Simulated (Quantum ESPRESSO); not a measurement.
# InGaN2 (P1) in Quantum ESPRESSO: single point with vdW-DF-cx

Aim: the single point of InGaN2 with vdW-DF-cx.

Program: Quantum ESPRESSO 7.5. These are calculated values, not measurements. Logs are shortened: lines on timing, memory, paths and dates and some standing lists are left out, and cuts for length are marked.

## Step 1: Starting point

The typed cell holds 4 atoms: a = 3.273 Å, b = 3.030 Å, c = 6.086 Å, α = 83.74°, β = 99.49°, γ = 113.61°.

The cell comes from a database or a generator and needn't be the stable form of this composition.

## Step 2: Single point, vdW-DF-cx

File pw.in:

```
&CONTROL
  calculation = 'scf'
  prefix = 'pwscf'
  outdir = './tmp'
  pseudo_dir = './pseudo'
  tprnfor = .true.
  tstress = .true.
  disk_io = 'nowf'
/
&SYSTEM
  ibrav = 0
  nat = 4
  ntyp = 3
  ecutwfc = 114
  nbnd = 36
  input_dft = 'vdw-df-cx'
  occupations = 'smearing'
  smearing = 'mv'
  degauss = 0.01469973
/
&ELECTRONS
  conv_thr = 8d-10
  electron_maxstep = 120
  mixing_beta = 0.5
/
ATOMIC_SPECIES
In   114.8180 In.upf
Ga    69.7230 Ga.upf
N     14.0070 N.upf
CELL_PARAMETERS angstrom
   3.2508381000    0.2488407600   -0.2904025000
  -1.4099166300    2.6749120800    0.1867241500
  -0.4742764400    0.0783047700    6.0666290200
ATOMIC_POSITIONS angstrom
In     0.0079597041    0.0040899649    0.0163281939
Ga     1.4663336566    1.1012611270    2.8794591171
N      1.6239101704    1.0625598203    0.7401501578
N      1.5483631916    2.9681274365    3.5299841967
K_POINTS automatic
6 7 4 0 0 0
```

Potentials or basis: PseudoDojo 0.5 SR PBE stringent.

The run is started by

```console
$ OMP_NUM_THREADS=1 pw.x -in pw.in > pw.out
```

pw.out:

```text
This program is part of the open-source Quantum ESPRESSO suite
     for quantum simulation of materials; please cite
         "P. Giannozzi et al., J. Phys.:Condens. Matter 21 395502 (2009);
         "P. Giannozzi et al., J. Phys.:Condens. Matter 29 465901 (2017);
         "P. Giannozzi et al., J. Chem. Phys. 152 154105 (2020);
     in publications or presentations arising from this work. More details at

     IMPORTANT: XC functional enforced from input :
     Exchange-correlation= VDW-DF-CX
                           (   1   4  27   0   1   0   0)
     Any further DFT definition will be discarded
     Please, verify this is what you really want

     G-vector sticks info
     --------------------
     sticks:   dense  smooth     PW     G-vecs:    dense   smooth      PW
     Sum        1179    1179    343                60441    60441    9361

     Using Slab Decomposition

     bravais-lattice index     =            0
     lattice parameter (alat)  =       6.1856  a.u.
     unit-cell volume          =     367.6232 (a.u.)^3
     number of atoms/cell      =            4
     number of atomic types    =            3
     number of electrons       =        52.00
     number of Kohn-Sham states=           36
     kinetic-energy cutoff     =     114.0000  Ry
     charge density cutoff     =     456.0000  Ry
     scf convergence threshold =      8.0E-10
     mixing beta               =       0.5000
     number of iterations used =            8  plain     mixing
     Exchange-correlation= VDW-DF-CX
                           (   1   4  27   0   1   0   0)

     celldm(1)=   6.185557  celldm(2)=   0.000000  celldm(3)=   0.000000
     celldm(4)=   0.000000  celldm(5)=   0.000000  celldm(6)=   0.000000

     crystal axes: (cart. coord. in units of alat)
               a(1) = (   0.993151   0.076022  -0.088720 )
               a(2) = (  -0.430738   0.817202   0.057045 )
               a(3) = (  -0.144894   0.023923   1.853393 )

     reciprocal axes: (cart. coord. in units 2 pi/alat)
               b(1) = (  0.974180  0.508621  0.069594 )
               b(2) = ( -0.092074  1.176719 -0.022387 )
               b(3) = (  0.049467 -0.011871  0.543571 )

     PseudoPot. # 1 for In read from file:
     In.upf
     Pseudo is Norm-conserving + core correction, Zval = 21.0
     Generated using ONCVPSP code by D. R. Hamann
     Using radial grid of 1964 points,  6 beta functions with:
                l(1) =   0
                l(2) =   0
                l(3) =   1
                l(4) =   1
                l(5) =   2
                l(6) =   2

     PseudoPot. # 2 for Ga read from file:
     Ga.upf
     Pseudo is Norm-conserving + core correction, Zval = 21.0
     Generated using ONCVPSP code by D. R. Hamann
     Using radial grid of 1902 points,  6 beta functions with:
                l(1) =   0
                l(2) =   0
                l(3) =   1
                l(4) =   1
                l(5) =   2
                l(6) =   2

     PseudoPot. # 3 for N  read from file:
     N.upf
     Pseudo is Norm-conserving + core correction, Zval =  5.0
     Generated using ONCVPSP code by D. R. Hamann
     Using radial grid of 1058 points,  4 beta functions with:
                l(1) =   0
                l(2) =   0
                l(3) =   1
                l(4) =   1

     atomic species   valence    mass     pseudopotential
     In               21.00   114.81800     In( 1.00)
     Ga               21.00    69.72300     Ga( 1.00)
     N                 5.00    14.00700     N ( 1.00)

     No symmetry found

   Cartesian axes

     site n.     atom                  positions (alat units)
         1        In     tau(   1) = (   0.0024317   0.0012495   0.0049884  )
         2        Ga     tau(   2) = (   0.4479740   0.3364421   0.8796927  )
         3        N      tau(   3) = (   0.4961147   0.3246186   0.2261205  )
         4        N      tau(   4) = (   0.4730346   0.9067814   1.0784321  )

     number of k points=    86  Marzari-Vanderbilt smearing, width (Ry)=  0.0147
                       cart. coord. in units 2pi/alat
        k(    1) = (   0.0000000   0.0000000   0.0000000), wk =   0.0119048
        k(    2) = (   0.0123667  -0.0029677   0.1358929), wk =   0.0238095
        k(    3) = (  -0.0247334   0.0059355  -0.2717857), wk =   0.0119048
        k(    4) = (  -0.0131534   0.1681027  -0.0031981), wk =   0.0238095
        k(    5) = (  -0.0007867   0.1651350   0.1326948), wk =   0.0238095
        k(    6) = (  -0.0378868   0.1740382  -0.2749838), wk =   0.0238095
[... 78 lines left out ...]
        k(   85) = (  -0.5512834   0.2559330  -0.3161771), wk =   0.0238095
        k(   86) = (  -0.5389167   0.2529652  -0.1802843), wk =   0.0238095

     Dense  grid:    60441 G-vectors     FFT dimensions: (  45,  40,  80)

     Initial potential from superposition of free atoms

     starting charge      51.9934, renormalised to      52.0000

     %%%%%%%%%%%%%%%%%%%%%%%%%%%%%%%%%%%%%%%%%%%%%%%%%%%%%%%%%%%%%%%%%%%%%%%%
     %                                                                      %
     % You are using vdW-DF, which was implemented by the Thonhauser group. %
     % Please cite the following two papers that made this development      %
     % possible and the two reviews that describe the various versions:     %
     %                                                                      %
     %   T. Thonhauser et al., PRL 115, 136402 (2015).                      %
     %   T. Thonhauser et al., PRB 76, 125112 (2007).                       %
     %   K. Berland et al., Rep. Prog. Phys. 78, 066501 (2015).             %
     %   D.C. Langreth et al., J. Phys.: Condens. Matter 21, 084203 (2009). %
     %                                                                      %
     % If you are calculating stress with vdW-DF, please also cite:         %
     %                                                                      %
     %   R. Sabatini et al., J. Phys.: Condens. Matter 24, 424209 (2012).   %
     %                                                                      %
     %%%%%%%%%%%%%%%%%%%%%%%%%%%%%%%%%%%%%%%%%%%%%%%%%%%%%%%%%%%%%%%%%%%%%%%%

     %%%%%%%%%%%%%%%%%%%%%%%%%%%%%%%%%%%%%%%%%%%%%%%%%%%%%%%%%%%%%%%%%%%%%%%%
     %                                                                      %
     %  vdW-DF NEWS:                                                        %
     %                                                                      %
     %  * vdW-DF3 is now available. DOI: 10.1021/acs.jctc.0c00471           %
     %    use with input_dft = 'vdW-DF3-opt1' or 'vdW-DF3-opt2'             %
     %                                                                      %
     %  * Unscreened and range-separated hybrid vdW-DF-cx functionals       %
     %    DOI: 10.1063/1.4986522 and 10.1088/1361-648X/ac2ad2               %
     %    use with input_dft = 'vdW-DF-cx0'    and 'vdW-DF-ahcx'            %
     %  * Unscreened and range-separated hybrid vdW-DF2-b86r functionals    %
     %    DOI: 10.1063/1.4986522 and DOI: 10.1103/PhysRevX.12.041003        %
     %    use with input_dft = 'vdW-DF2-br0' and 'vdW-DF2-ahbr'             %
     %                                                                      %
     %%%%%%%%%%%%%%%%%%%%%%%%%%%%%%%%%%%%%%%%%%%%%%%%%%%%%%%%%%%%%%%%%%%%%%%%

     Starting wfcs are   34 randomized atomic wfcs +    2 random wfcs

     Self-consistent Calculation

     iteration #  1     ecut=   114.00 Ry     beta= 0.50
     Davidson diagonalization with overlap
     ethr =  1.00E-02,  avg # of iterations =  4.7

     total energy              =    -935.43615503 Ry
     estimated scf accuracy    <       1.25100732 Ry

     iteration #  2     ecut=   114.00 Ry     beta= 0.50
     Davidson diagonalization with overlap
     ethr =  2.41E-03,  avg # of iterations =  2.0
[... 57 lines left out ...]
     total energy              =    -935.89910163 Ry
     estimated scf accuracy    <          1.7E-09 Ry

     iteration # 11     ecut=   114.00 Ry     beta= 0.50
     Davidson diagonalization with overlap
     ethr =  3.22E-12,  avg # of iterations =  2.0

     End of self-consistent calculation

          k = 0.0000 0.0000 0.0000 (  7559 PWs)   bands (ev):

  -130.6153-102.4898 -81.5432 -81.5163 -81.4796 -61.1586 -61.1032 -61.0389
    -4.1245  -3.7462  -2.5000  -2.3584  -2.3044  -2.2029  -2.1219  -2.0932
    -2.0648  -1.8400  -1.8096  -0.8082   4.9571  10.5430  10.7901  10.9306
    11.0462  11.4165  12.1164  14.9197  17.5207  20.0944  20.5945  22.8624
    23.6307  24.1625  25.4780  25.7485

          k = 0.0124-0.0030 0.1359 (  7559 PWs)   bands (ev):
[... 561 lines left out ...]
  -130.6153-102.4895 -81.5433 -81.5167 -81.4798 -61.1601 -61.1034 -61.0447
    -3.9039  -3.7358  -2.3442  -2.2812  -2.2070  -2.0951  -2.0710  -1.9216
    -1.8322  -1.7257  -0.7108   0.0806   4.9435   5.9494   7.5562   9.5821
    10.0655  11.1778  14.7359  16.1109  17.1292  18.2368  20.2815  22.2568
    22.5642  24.8188  25.0833  25.6784

          k =-0.4747-0.2573 0.1011 (  7557 PWs)   bands (ev):

  -130.6153-102.4895 -81.5433 -81.5167 -81.4798 -61.1601 -61.1034 -61.0447
    -3.8962  -3.7343  -2.3380  -2.2857  -2.2158  -2.0890  -2.0681  -1.9282
    -1.8161  -1.7223  -0.7563   0.0917   4.8680   5.8022   7.8987   9.8397
    10.1148  11.1055  13.9557  16.0193  17.3045  18.5016  20.4206  22.0478
    22.8293  24.4533  24.8649  25.8163

          k =-0.5118-0.2484-0.3066 (  7562 PWs)   bands (ev):

  -130.6153-102.4895 -81.5433 -81.5167 -81.4798 -61.1601 -61.1034 -61.0447
    -3.8886  -3.7327  -2.3213  -2.3010  -2.2297  -2.0758  -2.0631  -1.9360
    -1.8024  -1.7170  -0.8034   0.1022   4.8580   5.5720   8.4623   9.8363
    10.1688  11.0214  13.7389  15.1977  17.9799  18.5091  20.6710  21.6571
    23.2624  24.1256  25.0157  25.1600

          k =-0.5002-0.0862-0.0380 (  7550 PWs)   bands (ev):

  -130.6153-102.4893 -81.5433 -81.5167 -81.4801 -61.1617 -61.1047 -61.0442
    -3.8697  -3.7180  -2.3025  -2.2490  -2.1924  -2.1070  -2.0782  -2.0042
    -1.8854  -1.7661  -0.6511   0.2736   5.2915   6.2681   7.6808   9.0641
     9.7119  10.4980  14.9781  16.2968  17.4525  19.1040  20.2055  21.4121
    21.6757  23.4817  24.6164  26.2535

          k =-0.4879-0.0892 0.0979 (  7544 PWs)   bands (ev):

  -130.6153-102.4893 -81.5433 -81.5167 -81.4801 -61.1617 -61.1047 -61.0442
    -3.8635  -3.7154  -2.2901  -2.2595  -2.1911  -2.1068  -2.0707  -2.0230
    -1.8852  -1.7567  -0.7108   0.3319   5.2775   6.0799   7.7874   9.1909
     9.8607  10.5832  14.4821  16.3840  17.4227  19.0413  20.1314  21.1627
    22.1235  23.7650  24.8690  25.7931

          k =-0.5250-0.0803-0.3098 (  7552 PWs)   bands (ev):

  -130.6153-102.4893 -81.5433 -81.5167 -81.4801 -61.1617 -61.1047 -61.0442
    -3.8606  -3.7095  -2.2859  -2.2462  -2.2143  -2.1010  -2.0613  -2.0327
    -1.8859  -1.7416  -0.6912   0.2481   5.2067   5.9286   8.5005   9.2137
     9.8072  10.4193  14.0937  15.7765  17.9017  19.0256  20.3041  21.0050
    22.7327  23.5343  24.7266  25.4773
[... 67 lines left out ...]
  -130.6152-102.4887 -81.5432 -81.5166 -81.4814 -61.1692 -61.1090 -61.0417
    -3.9339  -3.6785  -2.2779  -2.2207  -2.2029  -2.1366  -2.0591  -2.0284
    -1.8025  -1.6350  -0.0852   0.5707   5.2325   6.6388   8.4489   9.0023
     9.6198   9.8531  14.2179  15.6302  16.5951  18.3656  19.6068  21.1151
    21.3693  22.6920  23.7606  25.9011

     the Fermi energy is    12.0792 ev

!    total energy              =    -935.89910163 Ry
     estimated scf accuracy    <          1.6E-10 Ry
     smearing contrib. (-TS)   =       0.00014290 Ry
     internal energy E=F+TS    =    -935.89924453 Ry

     The total energy is F=E-TS. E is the sum of the following terms:
     one-electron contribution =    -644.10849060 Ry
     hartree contribution      =     333.83653697 Ry
     xc contribution           =    -118.95800551 Ry
     ewald contribution        =    -506.66928538 Ry

     convergence has been achieved in  11 iterations

     Forces acting on atoms (cartesian axes, Ry/au):

     atom    1 type  1   force =     0.00705794    0.00472127   -0.04589473
     atom    2 type  2   force =    -0.09877253    0.05265907   -0.04465712
     atom    3 type  3   force =    -0.01912562   -0.00324958    0.04569807
     atom    4 type  3   force =     0.11084021   -0.05413077    0.04485379

     Total force =     0.190772     Total SCF correction =     0.000056

     Computing stress (Cartesian axis) and pressure

          total   stress  (Ry/bohr**3)                   (kbar)     P=       58.41
   0.00117239  -0.00114206   0.00066836          172.46     -168.00       98.32
  -0.00114206   0.00119325  -0.00012317         -168.00      175.53      -18.12
   0.00066836  -0.00012317  -0.00117453           98.32      -18.12     -172.78

=------------------------------------------------------------------------------=
   JOB DONE.
=------------------------------------------------------------------------------=
```

Run time: 4.1 min. Hardware: 1 thread of Intel Xeon 6975P-C (Granite Rapids), shared host; peak memory 0.53 GiB.

Results:

* Free energy: -12733.5560 eV
* Pressure: 5.8 GPa
* Largest force: 3.375 eV/Å
* Band gap on the k mesh: 0.11 eV, indirect (least direct gap 0.70 eV)

Forces on the atoms (eV/Å):
```
In   0.181  0.121 -1.180
Ga  -2.540  1.354 -1.148
N   -0.492 -0.084  1.175
N    2.850 -1.392  1.153
```

Stress tensor (GPa, compression positive):
```
 17.25 -16.80   9.83
-16.80  17.55  -1.81
  9.83  -1.81 -17.28
```

Levels at points of the mesh, in eV from the valence-band top:
```csv
k point,band 22,band 23,band 24,band 25,band 26,band 27,band 28,band 29,band 30,band 31
"(0.00, 0.00, 0.00)",-1.46,-1.21,-1.07,-0.96,-0.59,0.11,2.92,5.52,8.09,8.59
"(0.00, 0.00, -0.50)",-4.59,-1.31,-1.08,-0.99,-0.02,1.90,2.12,5.69,7.14,8.47
"(-0.50, 0.00, 0.00)",-6.05,-4.45,-2.42,-1.94,-0.83,2.73,4.11,5.13,6.23,8.28
"(-0.50, 0.00, -0.50)",-6.43,-3.54,-2.17,-1.83,-0.98,1.74,3.19,5.98,6.51,8.67
```

Caveat: the potentials were made for another functional, which shifts forces and pressure; this smearing can shift energies of a crystal with a gap; spin-orbit coupling is left out, which moves the levels of the heavy elements; an odd mesh through Γ misses points on the zone boundary, where band edges often lie.

## Step 3: The reference run

An earlier run on the cell as given: functional PBE; potentials or basis SSSP 1.3 efficiency PBE; cutoff 952 eV; density cutoff 7619 eV; k mesh 9 × 10 × 5; occupations fermi-dirac, width 0.05 eV; no spin polarisation.

* Pressure: 10.5 GPa
* Largest force: 3.519 eV/Å
* Band gap on the k mesh: 0.12 eV, indirect (least direct gap 0.47 eV)
